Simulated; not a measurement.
**How settings move the G0W0 gap of Zn2SeS (R3m)**

A 4-atom cell of Zn2SeS (R3m) from a materials database, relaxed with r2SCAN; one-shot G0W0 without spin-orbit coupling. No spin polarisation and no zero-point or thermal motion.

```cif
data_structure
_symmetry_space_group_name_H-M 'P 1'
_symmetry_Int_Tables_number 1
_cell_length_a 6.7740
_cell_length_b 6.7740
_cell_length_c 6.7740
_cell_angle_alpha 33.529
_cell_angle_beta 33.529
_cell_angle_gamma 33.529
_cell_volume 84.47
loop_
_atom_site_label
_atom_site_type_symbol
_atom_site_fract_x
_atom_site_fract_y
_atom_site_fract_z
_atom_site_occupancy
Zn1 Zn 0.00377 0.00377 0.00377 1
Zn2 Zn 0.49639 0.49639 0.49639 1
Se1 Se 0.62444 0.62444 0.62444 1
S1 S 0.12539 0.12539 0.12539 1
```

Gaps are read over the mesh points alone. G0W0 here is at a finite number of bands, screening cutoff and k mesh, not at the basis limit.

| start | potentials | frequency model | mesh | empty bands | screening cutoff (eV) | Kohn-Sham gap (eV) | G0W0 gap (eV) | rough cost |
| --- | --- | --- | --- | --- | --- | --- | --- | --- |
| r2SCAN | PAW | contour deformation | 4×4×4 | 137 | 80 | 2.03 | 2.89 | 110 core-seconds |
| r2SCAN | PAW | contour deformation | 4×4×4 | 317 | 140 | 2.03 | 2.85 | 6 core-minutes |
| r2SCAN | PAW | contour deformation | 4×4×4 | 583 | 210 | 2.03 | 2.86 | 26 core-minutes |
| HSE06 | PAW | contour deformation | 4×4×4 | 317 | 140 | 2.63 | 3.15 | 8 core-minutes |
| LDA | PAW | contour deformation | 4×4×4 | 317 | 140 | 1.23 | 2.46 | 6 core-minutes |
| PBE | PAW | contour deformation | 4×4×4 | 317 | 140 | 1.48 | 2.60 | 5 core-minutes |
| r2SCAN | PAW | Godby-Needs pole | 4×4×4 | 317 | 140 | 2.03 | 2.82 | 5 core-minutes |
| r2SCAN | PAW | contour deformation | 6×6×6 | 137 | 80 | 2.03 | 2.91 | 15 core-minutes |
| r2SCAN | norm-conserving | contour deformation | 4×4×4 | 317 | 140 | 2.04 | 2.87 | 28 core-minutes |

Over the mesh points the r2SCAN gap of 2.03 eV becomes a quasiparticle gap of 2.86 eV (direct at Γ), a change of +0.83 eV. Renormalisation factors Z lie between 0.77 and 0.81.

Raising bands and cutoff together moves the gap by -0.04 eV (80 to 140 eV), then +0.01 eV (140 to 210 eV); the last step is small, which bounds nothing strictly. Starting from HSE06 (2.63 eV against r2SCAN's 2.03 eV) gives 3.15 eV, +0.30 eV from G0W0@r2SCAN at the same screening cutoff. Starting from LDA (1.23 eV against r2SCAN's 2.03 eV) gives 2.46 eV, -0.39 eV from G0W0@r2SCAN at the same screening cutoff. Starting from PBE (1.48 eV against r2SCAN's 2.03 eV) gives 2.60 eV, -0.25 eV from G0W0@r2SCAN at the same screening cutoff. The Godby-Needs plasmon pole differs from contour deformation by -0.03 eV. A 6×6×6 mesh in place of 4×4×4 changes the opening over r2SCAN by +0.01 eV (the gap on the mesh by +0.02 eV). Norm-conserving potentials (wave cutoff 1306 eV against 500 eV) shift the quasiparticle gap by +0.02 eV and the r2SCAN gap by +0.01 eV. r2SCAN runs take a wave cutoff of 500 eV.

With a shallow d shell on the cation, G0W0 converges slowly in bands and cutoff, so these values are in doubt.

Hardware used for the timed runs behind this: 2 threads of Intel Xeon 6975P-C (Granite Rapids). The hosts were shared with other jobs. The program was a development build.
